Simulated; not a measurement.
HgSe:

```
Hg Se
1.0
     0.00000    3.03900    3.03900
     3.03900    0.00000    3.03900
     3.03900    3.03900    0.00000
Hg Se
1 1
Cartesian
  0.0000 0.0000 0.0000
  4.5585 4.5585 4.5585
```

* Program: an electronic-structure code
* Task: relaxation of cell and atoms
* Functional: BLYP
* Potentials or basis: built-in PAW
* Cutoff: 420 eV (not typed: the program's choice for these potentials)
* k mesh: 8 × 8 × 8
* Occupations: fermi-dirac, width 0.05 eV
* Spin: no spin polarisation

At the start: volume 28.07 Å³/atom.

Question: Where does the relaxation end?

Answer: It ends after 5 steps and the volume is 33.04 Å³/atom (+17.7 %); space group F-43m (No. 216, to 0.05 Å).

Step by step:
```
step  energy change (eV)  largest force (eV/Å)  volume (Å³)
   1              0.0000                0.0000        56.13
   2             -0.2171                0.0000        64.75
   3             -0.2198                0.0000        65.72
   4             -0.2199                0.0000        66.08
   5             -0.2214                0.0000        66.08
```

Final structure:
```yaml
crystal:
  lattice:
    - [0.00000, 3.20881, 3.20881]
    - [3.20881, 0.00000, 3.20881]
    - [3.20881, 3.20881, 0.00000]
  atoms:
    - { symbol: Hg, position: [0.00000, 0.00000, 0.00000] }
    - { symbol: Se, position: [0.75000, 0.75000, 0.75000] }
```

Caveat: the volume moved by over 15 %; the plane-wave basis is chosen anew once the cell has moved, so the energies of steps on either side of that aren't comparable; the volume moved by +18 % from the deposited cell, more than functionals usually miss; the PAW data sets come from PBE, with cores solved anew for the run's functional, which leaves a small shift of forces and pressure.

Timing: the BLYP cell relaxation behind this (2 atoms in its input) took 19 s of wall time on 2 threads of Intel Xeon at 2.5 GHz (Skylake/Cascade Lake), with a peak memory of 0.41 GiB. Command: `dft run input.yaml --threads 2 --pin off --max-ram 5632MiB --backend cpu --events-out ev --progress --plain --runs-dir out`. The host was shared with other jobs. The program was a development build.
